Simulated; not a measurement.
**NaMgF3: pressure against volume**

NaMgF3, Pm-3m, a = 3.955 Å. The structure is a COD entry; whether it is the stable form wasn't checked. The program: PBE, PAW, 420 eV, Γ-centred 6×6×6 mesh on 5 atoms, Gaussian smearing 0.02 eV; no spin polarisation. Symmetry fixes shape and atoms, so the cell is only scaled; pressure is positive in compression.

```
V (Å³/atom) P (GPa)
     10.885    11.70
     11.256        ?
     11.627     4.93
     11.998     2.28
     12.369     0.03
     12.740    -1.90
     13.111    -3.54
     13.606    -5.36
```

Question: Take V0 = 12.369 Å³/atom, count pressures from its P0 = 0.03 GPa, fit the third-order Birch–Murnaghan form to the other rows, and predict the missing pressure.

Answer: With the Eulerian strain f = ½[(V0/V)^(2/3) − 1] and y = (P − P0)/[3f(1 + 2f)^(5/2)], the form is the line y = B0 + 1.5 B0 (B0′ − 4) f. Rows (f, y): 0.04447, 70.7; 0.02105, 70.0; 0.01025, 69.6; -0.00975, 69.3; -0.01905, 68.8; -0.03078, 68.4. Means f = 0.002698, y = 69.467; Σ(Δf)² = 0.003887, ΣΔfΔy = 0.1146; the slope is their ratio. y = 69.39 + 29.48 f GPa, so B0 = 69.4 GPa and B0′ = 4 + 2 × (29.48)/(3 × 69.39) = 4.28. At V = 11.256, f = 0.03244, y = 70.35 and P = 8.04 GPa. The run gave 8.04 GPa, the same to the digits shown.

Symmetry holds off the tilts and polar distortions that many cubic perovskites undergo.

Cost: 8 runs of about 0.46 core-minutes in all, on Arm Neoverse V2 (shared hosts).